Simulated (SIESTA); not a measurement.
Input of a SIESTA 5.4.2 run:

BaO.fdf

```
SystemName                      BaO
SystemLabel                     BaO
NumberOfSpecies                 2
NumberOfAtoms                   2
%block ChemicalSpeciesLabel
  1  56 Ba
  2   8 O
%endblock ChemicalSpeciesLabel

LatticeConstant                 1.0 Ang
%block LatticeVectors
     0.0000000000     2.7500000000     2.7500000000
     2.7500000000     0.0000000000     2.7500000000
     2.7500000000     2.7500000000     0.0000000000
%endblock LatticeVectors
AtomicCoordinatesFormat         Fractional
%block AtomicCoordinatesAndAtomicSpecies
     0.0000000000     0.0000000000     0.0000000000  1  Ba
     0.5000000000     0.5000000000     0.5000000000  2  O
%endblock AtomicCoordinatesAndAtomicSpecies

%block kgrid.MonkhorstPack
    8   0   0  0.0
    0   8   0  0.0
    0   0   8  0.0
%endblock kgrid.MonkhorstPack
XC.Functional                   GGA
XC.Authors                      PBE
PAO.BasisSize                   DZP
PAO.EnergyShift                 0.003 Ry
Mesh.Cutoff                     800 Ry
OccupationFunction              FD
ElectronicTemperature           0.05 eV
MaxSCFIterations                120
SCF.MustConverge                false
SCF.Mixer.Method                Pulay
SCF.Mixer.Weight                0.25
SCF.Mixer.History               8
SCF.DM.Tolerance                5.0e-05
SCF.H.Tolerance                 1.0e-03 eV
WriteForces                     true
Charge.Mulliken                 end
BandLinesScale                  ReciprocalLatticeVectors
%block BandLines
    1    0.000000   0.000000   0.000000  \Gamma
   12    0.500000   0.000000   0.500000  X
    6    0.500000   0.250000   0.750000  W
    4    0.375000   0.375000   0.750000  K
   13    0.000000   0.000000   0.000000  \Gamma
   11    0.500000   0.500000   0.500000  L
    8    0.625000   0.250000   0.625000  U
    4    0.500000   0.250000   0.750000  W
    9    0.500000   0.500000   0.500000  L
    8    0.375000   0.375000   0.750000  K
    1    0.625000   0.250000   0.625000  U
    4    0.500000   0.000000   0.500000  X
%endblock BandLines
%block PAO.Basis
  Ba 5
  n=5 0 2
    4.395 0.000
  n=6 0 2
    9.500 0.000
  n=5 1 2
    5.243 0.000
  n=6 1 1
    9.500
  n=5 2 1
    7.000
%endblock PAO.Basis
```

Potentials or basis: PseudoDojo 0.4 standard (PBE files), DZP (energy shift 0.003 Ry; two zetas on semicore shells; d shell added on Ba).

Command:

```console
$ siesta BaO.fdf > BaO.out 2>&1
```

Question: What does it give for the band gap on the k mesh?

Answer: 1.88 eV, direct.

Question: Predict the band gap along the path.

Answer: 1.88 eV, direct.

Question: Estimate the pressure.

Answer: 4.1 GPa.

Levels at the corners of the path, in eV from the valence-band top:
```csv
point,band 6,band 7,band 8,band 9,band 10,band 11
Γ,-0.38,-0.38,-0.38,3.63,4.66,4.66
X,-0.18,-0.18,0.00,1.88,6.11,9.04
W,-1.41,-0.22,-0.22,4.61,4.61,6.98
K,-0.98,-0.79,-0.16,3.38,6.67,7.15
Γ,-0.38,-0.38,-0.38,3.63,4.66,4.66
L,-2.09,-1.58,-1.58,4.98,7.24,7.24
U,-0.98,-0.79,-0.16,3.38,6.67,7.15
W,-1.41,-0.22,-0.22,4.61,4.61,6.98
L,-2.09,-1.58,-1.58,4.98,7.24,7.24
K,-0.98,-0.79,-0.16,3.38,6.67,7.15
U,-0.98,-0.79,-0.16,3.38,6.67,7.15
X,-0.18,-0.18,0.00,1.88,6.11,9.04
```

Caveat: this set's barium file shifts pressures by up to 1 GPa against other sets; spin-orbit coupling is left out, which moves the levels of the heavy elements; the basis of atomic orbitals isn't converged, which shifts pressures, moduli and gaps. A hybrid or GW would open this gap; PBE tends to underestimate it.

Cost: the PBE band structure behind this (2 atoms in its input) needed 39 s of wall time on one thread of Intel Xeon 6975P-C (Granite Rapids). The host was shared with other jobs, which can slow a run.
